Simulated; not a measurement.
tert-butylamine on a (001) slab of SnSe$_{2}$ (P-3m1 (No. 164)), 3 planes, outer planes Se (top) and Se (bottom), 1 a cell of 51.1 Å², relaxed and still whole (its atoms last):

```yaml
crystal:
  lattice:
    - [7.67810, 0.00000, 0.00000]
    - [-3.83905, 6.64943, 0.00000]
    - [0.00000, 0.00000, 24.75360]
  atoms:
    - { symbol: Se, position: [0.33333, 0.16667, 0.32319] }
    - { symbol: Se, position: [0.33333, 0.66667, 0.32319] }
    - { symbol: Se, position: [0.83333, 0.16667, 0.32319] }
    - { symbol: Se, position: [0.83333, 0.66667, 0.32319] }
    - { symbol: Sn, position: [0.99991, 0.99964, 0.38748] }
    - { symbol: Sn, position: [0.99994, 0.50103, 0.38740] }
    - { symbol: Sn, position: [0.50012, 0.00025, 0.38809] }
    - { symbol: Sn, position: [0.50101, 0.50093, 0.38739] }
    - { symbol: Se, position: [0.16798, 0.33605, 0.45196] }
    - { symbol: Se, position: [0.16534, 0.83484, 0.45191] }
    - { symbol: Se, position: [0.66706, 0.33412, 0.45248] }
    - { symbol: Se, position: [0.66961, 0.83483, 0.45185] }
    - { symbol: C, position: [0.43089, 0.85511, 0.66022] }
    - { symbol: C, position: [0.38203, 0.76321, 0.60312] }
    - { symbol: C, position: [0.47821, 0.63185, 0.59466] }
    - { symbol: C, position: [0.15358, 0.63641, 0.59571] }
    - { symbol: N, position: [0.46024, 0.91925, 0.56076] }
    - { symbol: H, position: [0.37234, 0.73792, 0.69160] }
    - { symbol: H, position: [0.36415, 0.95124, 0.66661] }
    - { symbol: H, position: [0.59450, 0.94805, 0.66584] }
    - { symbol: H, position: [0.44095, 0.56220, 0.55446] }
    - { symbol: H, position: [0.42463, 0.51231, 0.62524] }
    - { symbol: H, position: [0.64306, 0.72178, 0.59789] }
    - { symbol: H, position: [0.11695, 0.56612, 0.55557] }
    - { symbol: H, position: [0.08264, 0.72993, 0.59942] }
    - { symbol: H, position: [0.08724, 0.51758, 0.62647] }
    - { symbol: H, position: [0.40067, 0.01162, 0.56468] }
    - { symbol: H, position: [0.61280, 0.00836, 0.56401] }
```

Computed with DFT PBE+D3(BJ), scalar-relativistic, plane waves, PAW. Cutoff 420 eV; k points 3×3×1 on the computed 28-atom cell (Γ-centred); Gaussian smearing, width 0.05 eV; no spin polarisation. A dipole correction removes the field between periodic images along c.

It binds with 0.38 eV a molecule against the clean slab and the free molecule (no zero-point or thermal terms); its shortest contact is H–Se 3.19 Å. Take first-order desorption with no barrier to adsorption, no reaction on the face and an assumed prefactor of 10^13 s⁻¹.

(1) How long does a molecule stay at 573 K?

(2) Where does its peak lie in a desorption experiment heated at 5 K/s?

(3) Is this physisorption or chemisorption?

The clean reference is an ideal cut relaxed in this small cell. Real faces with dangling bonds reconstruct or are passivated, and a lower clean face would weaken the binding, shorten τ and lower T_p.

Results:

(1) τ = ν⁻¹·exp(E/k_BT) with k_BT = 0.0494 eV: E/k_BT = 7.7, so τ ≈ 2×10^-10 s. At about one hit a site a second (10⁻⁶ mbar) the coverage is near τ × 1 s⁻¹, so a layer needs more than atmospheric pressure.

(2) The peak obeys E/(k_B·T_p²) = (ν/β)·exp(−E/k_BT_p). Solving gives T_p ≈ 147 K (E/k_BT_p = 29.9). An error of 0.1 eV in E moves it by about 39 K, and larger molecules have larger prefactors, which lowers it.

(3) The tightest contact, N–Se 3.36 Å, is 1.76 times the sum of covalent radii, and deformation and lateral interaction add up to -0.02 eV; about 0.02 e cross the plane between them. This is physisorption.

Wall times, where recorded: PBE+D3(BJ) cell relaxation (3 atoms), 3.5 s; PBE+D3(BJ) single point (3 runs, 12 to 28 atoms), 5.7 to 31 s each; PBE+D3(BJ) relaxation (5 runs, 12 to 28 atoms), 5.4 s to 10 min each. They ran on 4 threads of various AMD EPYC and Intel Xeon processors. Launch command of the longest: `dft run input.yaml --threads 4 --pin off --max-ram 10240MiB --backend cpu --events-out ev --progress --plain --runs-dir out`. This isn't a like-for-like benchmark. The hosts were shared, so the times are rough. The program was a development build.
